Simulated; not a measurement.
CH2O on a (110) slab of HfO2 (Fm-3m (No. 225)), 4 planes, outer planes HfO2 (top) and HfO2 (bottom), 1 a cell of 36.4 Å², relaxed and still whole (its atoms last):

```yaml
crystal:
  lattice:
    - [7.17414, 0.00000, 0.00000]
    - [0.00000, 5.07288, 0.00000]
    - [0.00000, 0.00000, 23.38061]
  atoms:
    - { symbol: Hf, position: [0.25000, 0.50000, 0.34216] }
    - { symbol: Hf, position: [0.75000, 0.50000, 0.34216] }
    - { symbol: O, position: [0.50000, 0.75000, 0.34216] }
    - { symbol: O, position: [0.00000, 0.75000, 0.34216] }
    - { symbol: O, position: [0.50000, 0.25000, 0.34216] }
    - { symbol: O, position: [0.00000, 0.25000, 0.34216] }
    - { symbol: Hf, position: [0.50000, 0.00000, 0.41887] }
    - { symbol: Hf, position: [0.00000, 0.00000, 0.41887] }
    - { symbol: O, position: [0.75000, 0.25000, 0.41887] }
    - { symbol: O, position: [0.25000, 0.25000, 0.41887] }
    - { symbol: O, position: [0.75000, 0.75000, 0.41887] }
    - { symbol: O, position: [0.25000, 0.75000, 0.41887] }
    - { symbol: Hf, position: [0.74894, 0.49927, 0.50326] }
    - { symbol: Hf, position: [0.25103, 0.49997, 0.50336] }
    - { symbol: O, position: [0.00027, 0.74784, 0.49492] }
    - { symbol: O, position: [0.50010, 0.75152, 0.49852] }
    - { symbol: O, position: [0.99909, 0.25284, 0.49769] }
    - { symbol: O, position: [0.50025, 0.25623, 0.49660] }
    - { symbol: Hf, position: [0.00073, 0.99243, 0.56361] }
    - { symbol: Hf, position: [0.49815, 0.00499, 0.56648] }
    - { symbol: O, position: [0.25396, 0.23949, 0.57548] }
    - { symbol: O, position: [0.74407, 0.23993, 0.57639] }
    - { symbol: O, position: [0.24042, 0.75489, 0.57443] }
    - { symbol: O, position: [0.76050, 0.75473, 0.57435] }
    - { symbol: C, position: [0.55547, 0.66929, 0.67763] }
    - { symbol: O, position: [0.50251, 0.89193, 0.66490] }
    - { symbol: H, position: [0.54105, 0.60253, 0.72258] }
    - { symbol: H, position: [0.62005, 0.53620, 0.64562] }
```

Method: DFT PBE+D3(BJ), scalar-relativistic, plane waves, PAW. Plane waves to 420 eV, a k mesh through Γ of 2×3×1 on the computed 28-atom cell and Gaussian smearing (0.05 eV); no spin polarisation. The cell repeats along c with a dipole correction in the vacuum.

It binds with 0.97 eV a molecule against the clean slab and the free molecule (no zero-point or thermal terms); its shortest contact is H–O 2.24 Å. Take first-order desorption with no barrier to adsorption, no reaction on the face and an assumed prefactor of 10^13 s⁻¹.

Problem. How long does a molecule stay at 573 K?

Solution. τ = ν⁻¹·exp(E/k_BT) with k_BT = 0.0494 eV: E/k_BT = 19.6, so τ ≈ 3×10^-5 s. At about one hit a site a second (10⁻⁶ mbar) the coverage is near τ × 1 s⁻¹, so a layer needs roughly 3×10^-2 mbar.

Problem. Where does its peak lie in a desorption experiment heated at 1 K/s?

Solution. The peak obeys E/(k_B·T_p²) = (ν/β)·exp(−E/k_BT_p). Solving gives T_p ≈ 348 K (E/k_BT_p = 32.3). An error of 0.1 eV in E moves it by about 36 K, and larger molecules have larger prefactors, which lowers it.

Problem. Is this physisorption or chemisorption?

Solution. The tightest contact, O–Hf 2.37 Å, is 0.98 times the sum of covalent radii, and deformation and lateral interaction add up to +0.01 eV. This is chemisorption.

The molecule may also break up before it leaves, which wasn't tried.

The reference crystal is the fluorite-type form of HfO2, which isn't its usual structure.

Wall time of the runs, where recorded: PBE+D3(BJ) cell relaxation (3 atoms), 2.6 s; PBE+D3(BJ) single point (3 runs, 4 to 28 atoms), 1.6 to 18 s each; PBE+D3(BJ) relaxation (5 runs, 4 to 28 atoms), 18 s to 13 min each. They ran on 4 threads of various Intel Xeon processors. Launch command of the longest: `dft run input.yaml --threads 4 --pin off --max-ram 10240MiB --backend cpu --events-out ev --progress --plain --runs-dir out`. The times give a sense of scale, and aren't a controlled comparison. The hosts were shared with other jobs. The program was a development build.
